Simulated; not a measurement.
MnSe:

```
Se Mn
1.0
     0.00000    2.91000    2.91000
     2.91000    0.00000    2.91000
     2.91000    2.91000    0.00000
Se Mn
1 1
Direct
  0.75000 0.75000 0.75000
  0.00000 0.00000 0.00000
```

Base run:

* Program: an electronic-structure code
* Functional: LDA
* Potentials or basis: all-electron LAPW, scalar-relativistic
* Cutoff: 286 eV (chosen from the basis error)
* Basis error allowed: 0.001 eV/atom
* k mesh: 8 × 8 × 8
* Occupations: gaussian, width 0.02 eV
* Spin: collinear spin, ferromagnetic start
* Starting moments: [0.0, 4.0] μB

Its results: band gap on the k mesh none (metal or under the smearing width); pressure -3.0 GPa; net moment 4.82 μB per cell; site moments Se +0.12; Mn +4.29 μB.

**Question.** The run is repeated on the same cell with these changes: functional from LDA to RPBE. What comes out?

**Answer.** Band gap on the k mesh none (metal or under the smearing width); pressure 5.6 GPa; net moment 4.99 μB per cell; site moments Se +0.12; Mn +4.44 μB.

RPBE binds less tightly than LDA, so the same cell stands under more pressure.

Caveats: a cell with one magnetic atom can't hold antiferromagnetic order, which such compounds often take; semilocal functionals often make such compounds metallic where correlation or magnetic order opens a gap, which also shifts bond lengths.

Wall-clock times with 2 atoms in the input: RPBE single point, 20 s; LDA single point, 21 s. They ran on 2 threads of Intel Xeon at 2.7 GHz. Launch command: `dft run input.yaml --threads 2 --pin off --max-ram 6144MiB --backend cpu --events-out ev --progress --plain --runs-dir out`. This isn't a like-for-like benchmark. The hosts were shared, so the times are rough. The program was a development build.
